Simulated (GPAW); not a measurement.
A run of GPAW 26.7.0 is set up as follows.

run.py

```python
from ase import Atoms
from ase.eos import EquationOfState
from ase.io import Trajectory
from ase.units import GPa
from gpaw import GPAW, PW

atoms = Atoms(['Au'],
              cell=[[0.0, 2.035, 2.035],
                    [2.035, 0.0, 2.035],
                    [2.035, 2.035, 0.0]],
              scaled_positions=[[0.0, 0.0, 0.0]],
              pbc=True)

traj = Trajectory('eos.traj', 'w')
volumes, energies = [], []
for x in [0.94, 0.96, 0.98, 1.0, 1.02, 1.04, 1.06]:
    a = atoms.copy()
    a.set_cell(atoms.cell * x**(1 / 3), scale_atoms=True)
    calc = GPAW(mode=PW(600),
                xc='MGGA_X_R4SCAN+MGGA_C_R2SCAN',
                kpts={'size': (11, 11, 11), 'gamma': True},
                occupations={'name': 'fermi-dirac', 'width': 0.05},
                nbands=14,
                convergence={'density': 1e-05, 'energy': 1e-05},
                maxiter=150,
                txt=f'eos-{x:.2f}.txt')
    a.calc = calc
    energies.append(a.get_potential_energy(force_consistent=True))
    volumes.append(a.get_volume())
    p = -a.get_stress()[:3].mean() / GPa
    calc.write(f'eos-{x:.2f}.gpw')
    traj.write(a)
    print(f'{x:.2f} {volumes[-1]:10.4f} A^3 {energies[-1]:14.6f} eV {p:9.3f} GPa', flush=True)

v0, e0, B = EquationOfState(volumes, energies, eos='birchmurnaghan').fit()
print(f'V0 = {v0:.4f} A^3, E0 = {e0:.6f} eV, B0 = {B / GPa:.2f} GPa')
```

Potentials or basis: GPAW PAW data sets (gpaw-data 1.2.1), pw.

Launch:

```bash
$ OMP_NUM_THREADS=1 python run.py
```

(1) What does it give for the bulk modulus?

(2) Predict the equilibrium volume.

Results:

(1) 164 GPa (rough).

(2) 17.51 Å³/atom (rough: see the caveat).

Caveat: with this Au data set, volumes or pressures lay over 1.5 % or 2 GPa off other programs in two to four cells of ten; the PAW data sets were made with another functional, which shifts forces and pressure a little.

Run time: the r4SCAN equation of state behind this took 5 min of wall time on one thread of Arm Neoverse V1. The host was shared with other jobs, which can slow a run.
